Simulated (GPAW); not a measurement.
# TiAl (Pm-3m) in GPAW: notebook

The runs below take TiAl through relaxation of cell and atoms, with PBEsol, PBEsol+D3, PBEsol+D3(BJ), PBEsol+D3(BJ)+ATM, PBEsol+D4.

All numbers are computed with GPAW 26.7.0; they aren't measurements. Logs are shortened: lines on timing, memory, paths and dates and some standing lists are left out, and cuts for length are marked. The log counts tension as positive stress, the text compression.

## 1. Starting point

It takes space group Pm-3m (No. 221, cubic). The conventional cell has a = 3.179 Å, b = 3.179 Å, c = 3.179 Å, α = 90.00°, β = 90.00°, γ = 90.00°. Ti (site symmetry m-3m) is surrounded by 8 Al at 2.75 Å. Al (site symmetry m-3m) has 8 Ti at 2.75 Å as nearest neighbours.

The cell comes from a database or a generator and needn't be the stable form of this composition.

## 2. Relaxation of cell and atoms, PBEsol

The input, run.py:

```python
from ase import Atoms
from ase.filters import FrechetCellFilter
from ase.io import write
from ase.optimize import BFGS
from gpaw import GPAW, PW, setup_paths

setup_paths.insert(0, '.')

atoms = Atoms(['Ti', 'Al'],
              cell=[[3.179064, 0.0, 0.0],
                    [0.0, 3.179064, 0.0],
                    [0.0, 0.0, 3.179064]],
              scaled_positions=[[0.0, 0.0, 0.0],
                                [0.5, 0.5, 0.5]],
              pbc=True)

calc = GPAW(mode=PW(600),
            xc='PBEsol',
            kpts={'size': (8, 8, 8), 'gamma': True},
            occupations={'name': 'fermi-dirac', 'width': 0.05},
            nbands=17,
            convergence={'density': 1e-05, 'forces': 0.0001},
            maxiter=150,
            txt='gpaw.txt')
atoms.calc = calc
opt = BFGS(FrechetCellFilter(atoms), trajectory='relax.traj', logfile='-')
done = opt.run(fmax=0.02, steps=60)
calc.write('gs.gpw')
write('result.traj', atoms)
print('Converged:', done)
print('Cell:', atoms.cell.cellpar().round(4))
print('Volume:', round(atoms.get_volume(), 4))
print(atoms.get_scaled_positions().round(5))
```

Potentials or basis: PAW data sets generated in the run's folder for this functional, pw.

Started as:

```console
$ gpaw-setup -f PBEsol Al Ti
$ OMP_NUM_THREADS=1 python run.py
```

gpaw.txt:

```text
__  _  _
 | _ |_)|_||  |
 |__||  | ||/\| - 26.7.0

Input parameters:
  mode=PW(ecut=600.0),
  convergence={'density': 1e-05, 'forces': 0.0001},
  kpts=MonkhorstPack(size=(8, 8, 8), gamma=True),
  maxiter=150,
  nbands=17,
  occupations=Occupations(name='fermi-dirac', width=0.05),
  xc=XC(name='PBEsol')

Diagonalizing LCAO Hamiltonian
Converting LCAO to pw mode
   .-------.
  /|       |
 * |       |
 | |  Al   |
 | .-------.
 |/       /
 Ti------*

Atoms  # Å, Bohr magnetons
|   | symbol |        x |        y |        z |    initial magnetic moments |
|---|--------|----------|----------|----------|-----------------------------|
| 0 |     Ti | 0.000000 | 0.000000 | 0.000000 | ( 0.0000,  0.0000,  0.0000) |
| 1 |     Al | 1.589532 | 1.589532 | 1.589532 | ( 0.0000,  0.0000,  0.0000) |

Unit cell  # Å
| periodic |        x |        y |        z |  lengths |    angles |
|----------|----------|----------|----------|----------|-----------|
|      yes | 3.179064 | 0.000000 | 0.000000 | 3.179064 | 90.000000 |
|      yes | 0.000000 | 3.179064 | 0.000000 | 3.179064 | 90.000000 |
|      yes | 0.000000 | 0.000000 | 3.179064 | 3.179064 | 90.000000 |

Number of symmetries: 48
Symmetry operations  # r_c * U_cc + t_c -> r_c
|    | kind |            matrix            |
|----|------|------------------------------|
|  0 |  E   |  1, 0, 0,  0, 1, 0,  0, 0, 1 |
|  1 |  σ   |  1, 0, 0,  0, 1, 0,  0, 0,-1 |
|  2 |  σ   |  1, 0, 0,  0, 0, 1,  0, 1, 0 |
|  3 |  C4  |  1, 0, 0,  0, 0, 1,  0,-1, 0 |
|  4 |  C4  |  1, 0, 0,  0, 0,-1,  0, 1, 0 |
|  5 |  σ   |  1, 0, 0,  0, 0,-1,  0,-1, 0 |
|  6 |  σ   |  1, 0, 0,  0,-1, 0,  0, 0, 1 |
|  7 |  C2  |  1, 0, 0,  0,-1, 0,  0, 0,-1 |
|  8 |  σ   |  0, 1, 0,  1, 0, 0,  0, 0, 1 |
|  9 |  C2  |  0, 1, 0,  1, 0, 0,  0, 0,-1 |
| 10 |  C3  |  0, 1, 0,  0, 0, 1,  1, 0, 0 |
| 11 |  S6  |  0, 1, 0,  0, 0, 1, -1, 0, 0 |
| 12 |  S6  |  0, 1, 0,  0, 0,-1,  1, 0, 0 |
| 13 |  C3  |  0, 1, 0,  0, 0,-1, -1, 0, 0 |
[... 168 lines left out ...]
SCF iterations
|iter     | |      energy | eigst |  dens |force |
|---------|-|-------------|-------|-------|------|
|iter:   1| |  -11.963424 | +0.22 |       |      |
|iter:   2| |  -11.916998 | -1.95 | -1.18 |      |
|iter:   3| |  -11.786904 | -1.65 | -1.22 |      |
|iter:   4| |  -11.786536 | -2.96 | -1.73 |      |
|iter:   5| |  -11.785425c| -3.28 | -1.99 |      |
|iter:   6| |  -11.785540c| -4.22 | -2.69 |      |
|iter:   7| |  -11.785542c| -6.08 | -3.63 |      |
|iter:   8| |  -11.785543c| -7.47c| -4.14 |      |
|iter:   9| |  -11.785543c| -8.24c| -5.32c|      |
|iter:  10| |  -11.785543c| -9.46c| -5.96c|-30.87c|

Converged in 10 steps
Energy contributions relative to reference atoms: (reference = -29787.875375)

Energy contributions:
  Kinetic:          11.203544
  Coulomb:          -8.453030
  Zero:             -0.025286
  External:          0.000000
  Xc:              -14.499111
  Entropy:          -0.023320
  Spinorbit:         0.000000
  ----------------------------
  Free energy:     -11.797202
  Extrapolated:    -11.785543
[... 12 lines left out ...]
|          5 |         6.892 |     2.000 |
|          6 |         6.892 |     2.000 |
|          7 |        10.126 |     0.000 |
|          8 |        10.126 |     0.000 |
|          9 |        10.126 |     0.000 |
|         10 |        12.734 |     0.000 |
|         11 |        12.734 |     0.000 |
|         12 |        12.734 |     0.000 |
|         13 |        17.182 |     0.000 |
|         14 |        17.182 |     0.000 |
|        ... |               |           |
|         16 |        26.349 |     0.000 |

No gap
No difference between direct/indirect transitions

Stress tensor  # eV/Ang^3
|         x |         y |        z |
|-----------|-----------|----------|
|  0.015300 | -0.000000 | 0.000000 |
| -0.000000 |  0.015300 | 0.000000 |
|  0.000000 |  0.000000 | 0.015300 |

Forces  # eV/Ang
|        x |        y |       z |
|----------|----------|---------|
| -0.00000 | -0.00000 | 0.00000 |  # Ti   0
|  0.00000 | -0.00000 | 0.00000 |  # Al   1

Interpolating wave functions to new cell

            Al

       Ti

Atoms  # Å, Bohr magnetons
|   | symbol |         x |         y |        z |    initial magnetic moments |
|---|--------|-----------|-----------|----------|-----------------------------|
| 0 |     Ti | -0.000000 | -0.000000 | 0.000000 | ( 0.0000,  0.0000,  0.0000) |
| 1 |     Al |  1.586744 |  1.586744 | 1.586744 | ( 0.0000,  0.0000,  0.0000) |

Unit cell  # Å
| periodic |        x |        y |        z |  lengths |    angles |
|----------|----------|----------|----------|----------|-----------|
|      yes | 3.173488 | 0.000000 | 0.000000 | 3.173488 | 90.000000 |
|      yes | 0.000000 | 3.173488 | 0.000000 | 3.173488 | 90.000000 |
|      yes | 0.000000 | 0.000000 | 3.173488 | 3.173488 | 90.000000 |

Number of symmetries: 48
Symmetry operations  # r_c * U_cc + t_c -> r_c
|    | kind |            matrix            |
|----|------|------------------------------|
|  0 |  E   |  1, 0, 0,  0, 1, 0,  0, 0, 1 |
|  1 |  σ   |  1, 0, 0,  0, 1, 0,  0, 0,-1 |
|  2 |  σ   |  1, 0, 0,  0, 0, 1,  0, 1, 0 |
|  3 |  C4  |  1, 0, 0,  0, 0, 1,  0,-1, 0 |
|  4 |  C4  |  1, 0, 0,  0, 0,-1,  0, 1, 0 |
|  5 |  σ   |  1, 0, 0,  0, 0,-1,  0,-1, 0 |
|  6 |  σ   |  1, 0, 0,  0,-1, 0,  0, 0, 1 |
|  7 |  C2  |  1, 0, 0,  0,-1, 0,  0, 0,-1 |
|  8 |  σ   |  0, 1, 0,  1, 0, 0,  0, 0, 1 |
|  9 |  C2  |  0, 1, 0,  1, 0, 0,  0, 0,-1 |
| 10 |  C3  |  0, 1, 0,  0, 0, 1,  1, 0, 0 |
| 11 |  S6  |  0, 1, 0,  0, 0, 1, -1, 0, 0 |
| 12 |  S6  |  0, 1, 0,  0, 0,-1,  1, 0, 0 |
| 13 |  C3  |  0, 1, 0,  0, 0,-1, -1, 0, 0 |
[... 168 lines left out ...]
SCF iterations
|iter     | |      energy | eigst |  dens |force |
|---------|-|-------------|-------|-------|------|
|iter:   1| |  -11.788502 | -2.53 |       |      |
|iter:   2| |  -11.788123 | -4.94 | -2.47 |      |
|iter:   3| |  -11.787414c| -4.09 | -2.55 |      |
|iter:   4| |  -11.787411c| -5.85 | -3.15 |      |
|iter:   5| |  -11.787414c| -5.99 | -3.44 |      |
|iter:   6| |  -11.787415c| -7.38 | -4.17 |      |
|iter:   7| |  -11.787415c| -8.10c| -4.59 |      |
|iter:   8| |  -11.787415c| -9.37c| -5.49c|      |
|iter:   9| |  -11.787415c| -9.91c| -6.06c|-30.04c|

Converged in 9 steps
Energy contributions relative to reference atoms: (reference = -29787.875375)

Energy contributions:
  Kinetic:          11.654754
  Coulomb:          -8.795444
  Zero:             -0.025469
  External:          0.000000
  Xc:              -14.609680
  Entropy:          -0.023155
  Spinorbit:         0.000000
  ----------------------------
  Free energy:     -11.798993
  Extrapolated:    -11.787415
[... 12 lines left out ...]
|          5 |         6.934 |     2.000 |
|          6 |         6.934 |     2.000 |
|          7 |        10.193 |     0.000 |
|          8 |        10.193 |     0.000 |
|          9 |        10.193 |     0.000 |
|         10 |        12.814 |     0.000 |
|         11 |        12.814 |     0.000 |
|         12 |        12.814 |     0.000 |
|         13 |        17.266 |     0.000 |
|         14 |        17.266 |     0.000 |
|        ... |               |           |
|         16 |        26.461 |     0.000 |

No gap
No difference between direct/indirect transitions

Stress tensor  # eV/Ang^3
|        x |        y |        z |
|----------|----------|----------|
| 0.011642 | 0.000000 | 0.000000 |
| 0.000000 | 0.011642 | 0.000000 |
| 0.000000 | 0.000000 | 0.011642 |

Forces  # eV/Ang
|        x |        y |        z |
|----------|----------|----------|
| -0.00000 | -0.00000 | -0.00000 |  # Ti   0
|  0.00000 |  0.00000 |  0.00000 |  # Al   1

Interpolating wave functions to new cell

            Al

       Ti

Atoms  # Å, Bohr magnetons
|   | symbol |         x |         y |        z |    initial magnetic moments |
|---|--------|-----------|-----------|----------|-----------------------------|
| 0 |     Ti | -0.000000 | -0.000000 | 0.000000 | ( 0.0000,  0.0000,  0.0000) |
| 1 |     Al |  1.578095 |  1.578095 | 1.578095 | ( 0.0000,  0.0000,  0.0000) |

Unit cell  # Å
| periodic |         x |         y |        z |  lengths |    angles |
|----------|-----------|-----------|----------|----------|-----------|
|      yes |  3.156190 | -0.000000 | 0.000000 | 3.156190 | 90.000000 |
|      yes | -0.000000 |  3.156190 | 0.000000 | 3.156190 | 90.000000 |
|      yes |  0.000000 | -0.000000 | 3.156190 | 3.156190 | 90.000000 |

Number of symmetries: 48
Symmetry operations  # r_c * U_cc + t_c -> r_c
|    | kind |            matrix            |
|----|------|------------------------------|
|  0 |  E   |  1, 0, 0,  0, 1, 0,  0, 0, 1 |
|  1 |  σ   |  1, 0, 0,  0, 1, 0,  0, 0,-1 |
|  2 |  σ   |  1, 0, 0,  0, 0, 1,  0, 1, 0 |
|  3 |  C4  |  1, 0, 0,  0, 0, 1,  0,-1, 0 |
|  4 |  C4  |  1, 0, 0,  0, 0,-1,  0, 1, 0 |
|  5 |  σ   |  1, 0, 0,  0, 0,-1,  0,-1, 0 |
|  6 |  σ   |  1, 0, 0,  0,-1, 0,  0, 0, 1 |
|  7 |  C2  |  1, 0, 0,  0,-1, 0,  0, 0,-1 |
|  8 |  σ   |  0, 1, 0,  1, 0, 0,  0, 0, 1 |
|  9 |  C2  |  0, 1, 0,  1, 0, 0,  0, 0,-1 |
| 10 |  C3  |  0, 1, 0,  0, 0, 1,  1, 0, 0 |
| 11 |  S6  |  0, 1, 0,  0, 0, 1, -1, 0, 0 |
| 12 |  S6  |  0, 1, 0,  0, 0,-1,  1, 0, 0 |
| 13 |  C3  |  0, 1, 0,  0, 0,-1, -1, 0, 0 |
[... 207 lines left out ...]
|          5 |         7.065 |     2.000 |
|          6 |         7.065 |     2.000 |
|          7 |        10.401 |     0.000 |
|          8 |        10.401 |     0.000 |
|          9 |        10.401 |     0.000 |
|         10 |        13.063 |     0.000 |
|         11 |        13.063 |     0.000 |
|         12 |        13.063 |     0.000 |
|         13 |        17.531 |     0.000 |
|         14 |        17.531 |     0.000 |
|        ... |               |           |
|         16 |        26.814 |     0.000 |

No gap
No difference between direct/indirect transitions

Stress tensor  # eV/Ang^3
|         x |         y |         z |
|-----------|-----------|-----------|
| -0.000265 |  0.000000 |  0.000000 |
|  0.000000 | -0.000265 |  0.000000 |
|  0.000000 |  0.000000 | -0.000265 |

Forces  # eV/Ang
|       x |       y |       z |
|---------|---------|---------|
| 0.00000 | 0.00000 | 0.00000 |  # Ti   0
| 0.00000 | 0.00000 | 0.00000 |  # Al   1

# Writing to gs.gpw (mode='')
```

Wall time 38 s (1 thread of Intel Xeon Platinum 8259CL at 2.50GHz (Skylake/Cascade Lake), shared host); peak memory 0.17 GiB.

What came out:

```
Free energy                            : -11.8003 eV
Relaxed volume                         : 15.72 Å³/atom
Relaxed cell                           : a = 3.156 Å, b = 3.156 Å, c = 3.156 Å, α = 90.00°, β = 90.00°, γ = 90.00°
Space group after relaxing (to 0.05 Å) : Pm-3m (No. 221)
Energy gained by relaxing              : 1.7 meV/atom
Ionic steps                            : 3
Pressure after relaxing                : 0.0 GPa
Band gap on the k mesh                 : none (metal or under the smearing width)
```

The path:
```tsv
step	energy change (eV)	largest force (eV/Å)	pressure (GPa)	volume (Å³)
1	0.0000	0.0000	-2.45	32.13
2	-0.0019	0.0000	-1.87	31.96
3	-0.0035	0.0000	0.04	31.44
```

Final structure:
```xyz
2
Lattice="3.1562 0.0000 0.0000 0.0000 3.1562 0.0000 0.0000 0.0000 3.1562" Properties=species:S:1:pos:R:3 pbc="T T T"
Ti    0.0000    0.0000    0.0000
Al    1.5781    1.5781    1.5781
```

Caveat: the real-space grid changes only in steps as the cell moves.

## 3. Relaxation of cell and atoms, PBEsol+D3

run.py: that of step 2 with these lines changed.

```diff
@@ -1,2 +1,3 @@
 from ase import Atoms
+from ase.calculators.mixing import SumCalculator
 from ase.filters import FrechetCellFilter
@@ -4,2 +5,3 @@
 from ase.optimize import BFGS
+from dftd3.ase import DFTD3
 from gpaw import GPAW, PW, setup_paths
@@ -24,3 +26,3 @@
             txt='gpaw.txt')
-atoms.calc = calc
+atoms.calc = SumCalculator([calc, DFTD3(method='pbesol', damping='d3zero')])
 opt = BFGS(FrechetCellFilter(atoms), trajectory='relax.traj', logfile='-')
```

Potentials or basis: PAW data sets generated in the run's folder for this functional, pw.

Started as:

```console
$ gpaw-setup -f PBEsol Al Ti
$ OMP_NUM_THREADS=1 python run.py
```

gpaw.txt:

```text
__  _  _
 | _ |_)|_||  |
 |__||  | ||/\| - 26.7.0

Input parameters:
  mode=PW(ecut=600.0),
  convergence={'density': 1e-05, 'forces': 0.0001},
  kpts=MonkhorstPack(size=(8, 8, 8), gamma=True),
  maxiter=150,
  nbands=17,
  occupations=Occupations(name='fermi-dirac', width=0.05),
  xc=XC(name='PBEsol')

Diagonalizing LCAO Hamiltonian
Converting LCAO to pw mode
   .-------.
  /|       |
 * |       |
 | |  Al   |
 | .-------.
 |/       /
 Ti------*

Atoms  # Å, Bohr magnetons
|   | symbol |        x |        y |        z |    initial magnetic moments |
|---|--------|----------|----------|----------|-----------------------------|
[... 818 lines left out ...]
Atoms  # Å, Bohr magnetons
|   | symbol |        x |        y |        z |    initial magnetic moments |
|---|--------|----------|----------|----------|-----------------------------|
| 0 |     Ti | 0.000000 | 0.000000 | 0.000000 | ( 0.0000,  0.0000,  0.0000) |
| 1 |     Al | 1.562913 | 1.562913 | 1.562913 | ( 0.0000,  0.0000,  0.0000) |

Unit cell  # Å
| periodic |         x |         y |         z |  lengths |    angles |
|----------|-----------|-----------|-----------|----------|-----------|
|      yes |  3.125826 | -0.000000 |  0.000000 | 3.125826 | 90.000000 |
|      yes | -0.000000 |  3.125826 | -0.000000 | 3.125826 | 90.000000 |
|      yes | -0.000000 | -0.000000 |  3.125826 | 3.125826 | 90.000000 |

Number of symmetries: 48
Symmetry operations  # r_c * U_cc + t_c -> r_c
|    | kind |            matrix            |
|----|------|------------------------------|
|  0 |  E   |  1, 0, 0,  0, 1, 0,  0, 0, 1 |
|  1 |  σ   |  1, 0, 0,  0, 1, 0,  0, 0,-1 |
|  2 |  σ   |  1, 0, 0,  0, 0, 1,  0, 1, 0 |
|  3 |  C4  |  1, 0, 0,  0, 0, 1,  0,-1, 0 |
|  4 |  C4  |  1, 0, 0,  0, 0,-1,  0, 1, 0 |
|  5 |  σ   |  1, 0, 0,  0, 0,-1,  0,-1, 0 |
|  6 |  σ   |  1, 0, 0,  0,-1, 0,  0, 0, 1 |
|  7 |  C2  |  1, 0, 0,  0,-1, 0,  0, 0,-1 |
|  8 |  σ   |  0, 1, 0,  1, 0, 0,  0, 0, 1 |
[... 224 lines left out ...]
No gap
No difference between direct/indirect transitions

Stress tensor  # eV/Ang^3
|         x |         y |         z |
|-----------|-----------|-----------|
| -0.023302 |  0.000000 |  0.000000 |
|  0.000000 | -0.023302 | -0.000000 |
|  0.000000 | -0.000000 | -0.023302 |

Forces  # eV/Ang
|       x |       y |        z |
|---------|---------|----------|
| 0.00000 | 0.00000 |  0.00000 |  # Ti   0
| 0.00000 | 0.00000 | -0.00000 |  # Al   1

# Writing to gs.gpw (mode='')
```

It took 49 s on 1 thread of Intel Xeon Platinum 8259CL at 2.50GHz (Skylake/Cascade Lake), shared host; peak memory 0.19 GiB.

Results:

| Property | Result |
| --- | --- |
| Free energy | -12.3594 eV |
| Relaxed volume | 15.27 Å³/atom |
| Relaxed cell | a = 3.126 Å, b = 3.126 Å, c = 3.126 Å, α = 90.00°, β = 90.00°, γ = 90.00° |
| Space group after relaxing (to 0.05 Å) | Pm-3m (No. 221) |
| Energy gained by relaxing | 12.9 meV/atom |
| Ionic steps | 4 |
| Pressure after relaxing | 0.0 GPa |
| Band gap on the k mesh | none (metal or under the smearing width) |
| Dispersion energy per atom | -0.286 eV |

The path:
| step | energy change (eV) | largest force (eV/Å) | pressure (GPa) | volume (Å³) |
| --- | --- | --- | --- | --- |
| 1 | 0.0000 | 0.0000 | -5.80 | 32.13 |
| 2 | -0.0118 | 0.0000 | -4.49 | 31.73 |
| 3 | -0.0256 | 0.0000 | 0.26 | 30.48 |
| 4 | -0.0258 | 0.0000 | -0.01 | 30.54 |

Final structure:
```cif
data_structure
_symmetry_space_group_name_H-M 'P 1'
_symmetry_Int_Tables_number 1
_cell_length_a 3.1258
_cell_length_b 3.1258
_cell_length_c 3.1258
_cell_angle_alpha 90.000
_cell_angle_beta 90.000
_cell_angle_gamma 90.000
_cell_volume 30.54
loop_
_atom_site_label
_atom_site_type_symbol
_atom_site_fract_x
_atom_site_fract_y
_atom_site_fract_z
_atom_site_occupancy
Ti1 Ti 0.00000 0.00000 0.00000 1
Al1 Al 0.50000 0.50000 0.50000 1
```

Levels at points of the mesh, in eV from the Fermi level:
| k point | band 4 | band 5 | band 6 | band 7 | band 8 | band 9 | band 10 | band 11 |
| --- | --- | --- | --- | --- | --- | --- | --- | --- |
| (0.00, 0.00, 0.00) | -32.85 | -9.48 | -1.56 | -1.56 | 1.92 | 1.92 | 1.92 | 4.66 |
| (0.50, 0.00, 0.00) | -32.83 | -6.08 | -5.34 | -0.60 | 0.15 | 0.15 | 2.15 | 3.24 |
| (0.50, 0.50, 0.00) | -32.81 | -5.15 | -2.11 | -2.11 | -1.53 | 0.73 | 0.73 | 2.96 |
| (0.50, 0.50, 0.50) | -33.00 | -3.25 | -3.25 | -3.25 | 0.94 | 3.03 | 3.03 | 3.05 |

Caveat: the real-space grid changes only in steps as the cell moves; pairwise dispersion overbinds metals, which lowers pressure and volume.

(Continued in part 2 of 3.)
